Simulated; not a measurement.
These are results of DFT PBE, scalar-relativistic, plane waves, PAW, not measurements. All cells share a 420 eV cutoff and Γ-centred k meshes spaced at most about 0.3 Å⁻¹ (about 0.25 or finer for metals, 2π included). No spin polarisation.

Each guess is relaxed in cell and atoms at zero pressure, on a coarse mesh first where it starts far from rest and then on a converged one. The steps can't lower the symmetry of the start, but it can rise. Energies are static (0 K, no zero-point motion).

This guess for AlBW isn't its lowest structure:

```xyz
6
Lattice="3.6035 0.0000 0.0000 -1.8017 3.1207 0.0000 0.0000 0.0000 8.6115" Properties=species:S:1:pos:R:3 pbc="T T T"
Al    0.0000    0.0000    2.1290
Al    0.0000    0.0000    6.4348
B     0.0000    0.0000    7.8845
B     0.0000    0.0000    3.5788
W     0.0000    2.0805    1.4429
W     1.8017    1.0402    5.7486
```

Task: Where does the relaxation end?

Result: P6_3mc at 16.1 Å³/atom → P6_3/mmc at 15.7 Å³/atom. Conventional cell: a = 3.638 Å, c = 8.229 Å. Around Al lie 2 B at 2.06 Å and 6 W at 2.94 Å; around B lie 2 Al at 2.06 Å and 3 W at 2.10 Å; W is surrounded by 3 B at 2.10 Å and 6 Al at 2.94 Å.

```yaml
crystal:
  lattice:
    - [3.63757, 0.00000, 0.00000]
    - [-1.81879, 3.15023, 0.00000]
    - [0.00000, 0.00000, 8.22904]
  atoms:
    - { symbol: Al, position: [0.00000, 0.00000, 0.00000] }
    - { symbol: Al, position: [0.00000, 0.00000, 0.50000] }
    - { symbol: B, position: [0.00000, 0.00000, 0.75000] }
    - { symbol: B, position: [0.00000, 0.00000, 0.25000] }
    - { symbol: W, position: [0.33333, 0.66667, 0.75000] }
    - { symbol: W, position: [0.66667, 0.33333, 0.25000] }
```

Task: Compare it with the lowest AlBW structure at this level.

Result: It lies 0.99 eV/atom above the lowest of the 6 forms computed, a structure that the Crystallography Open Database (COD) lists. Space group Cmcm (No. 63), orthorhombic, a = 3.220 Å, b = 13.993 Å, c = 3.122 Å. Al has 1 B at 2.32 Å, 4 Al at 2.64 Å, 4 W at 2.72 Å and 1 W at 2.94 Å; B has 2 B at 1.83 Å, 1 Al at 2.32 Å and 6 W at 2.37–2.38 Å; W is surrounded by 6 B at 2.37–2.38 Å, 4 Al at 2.72 Å, 1 Al at 2.94 Å and 6 W at 2.97–3.22 Å. That form has 11.7 Å³/atom and no gap on its mesh, nor has the guess's end. Counting B atoms around Al and W (those within 1.25 times the shortest such distance or 1.15 times the sum of covalent radii), the guess's end has Al 2, W 3 and the lowest form has Al 1, W 6. The lowest form holds B–B chains (shortest 1.83 Å); in the guess's end the shortest B–B distance is 3.64 Å.

These runs have no spin–orbit coupling, which can matter for W.

Some candidate types were left out of the draw beforehand, so a known form may be missing.
